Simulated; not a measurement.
# Solid WBr6: from lattice energy to sublimation

Theory: DFT PBE+D3(BJ), scalar-relativistic, plane waves, PAW.

Settings: cutoff 420 eV, Γ-centred mesh 6×6×6 on the computed 7-atom cell, Gaussian smearing of 0.02 eV; no spin polarisation.

```
W Br
1.0
     3.19570    1.84504    5.81923
    -3.19570    1.84504    5.81923
     0.00000   -3.69008    5.81923
W Br
1 6
Direct
  0.00000 0.00000 0.00000
  0.23552 0.60446 0.91572
  0.91572 0.23552 0.60446
  0.60446 0.91572 0.23552
  0.76448 0.39554 0.08428
  0.08428 0.76448 0.39554
  0.39554 0.08428 0.76448
```

The relaxed cell holds 1 WBr6 at 205.9 Å³ each. Per molecule the crystal lies 1.3128 eV below the molecule frozen in its crystal shape, and that shape lies 0.0005 eV above the relaxed free molecule.

**Question.** Put the lattice energy together, estimate the enthalpy of sublimation and the cohesive energy density, and say what binds the crystal.

**Answer.** E_latt = −1.3128 + 0.0005 = -1.3123 eV = -126.6 kJ/mol: the molecule pays 0.0 % of its binding as strain. For rigid molecules with classical lattice modes the gas has 3 RT of translation and rotation plus RT of pV, the crystal 6 RT in its lattice modes, so ΔH_sub ≈ −E_latt − 2RT = 126.6 − 5.0 = 121.6 kJ/mol at 298 K (a solid that melts lower is measured colder, with a smaller RT term). The cohesive energy density is −E_latt per molar volume, 126.6 kJ/mol / 124.0 cm³/mol = 1021 MPa, and its root, 32 MPa^½, is the solid's counterpart of a solubility parameter (the liquid's is smaller). The D3 term adds -1.361 eV between molecules, 104 % of the binding at this geometry: the functional alone binds little or not at all here. The share depends on the functional that the correction is paired with. The Kohn–Sham gap is 1.46 eV in the free molecule, 1.46 eV in the molecule frozen in its crystal shape and 0.76 eV on the crystal's mesh. From the frozen molecule to the crystal it shows a narrowing, by band width and the neighbours' field; the polarisation that lowers true ionisation gaps in solids isn't in these levels.

Quantum lattice modes, thermal expansion and changes of the internal vibrations are left out, each worth up to a few kJ/mol.

Spin-orbit coupling is left out.

Cost: 3 runs of about 2.2 core-minutes in all, on Arm Neoverse V2 (shared hosts).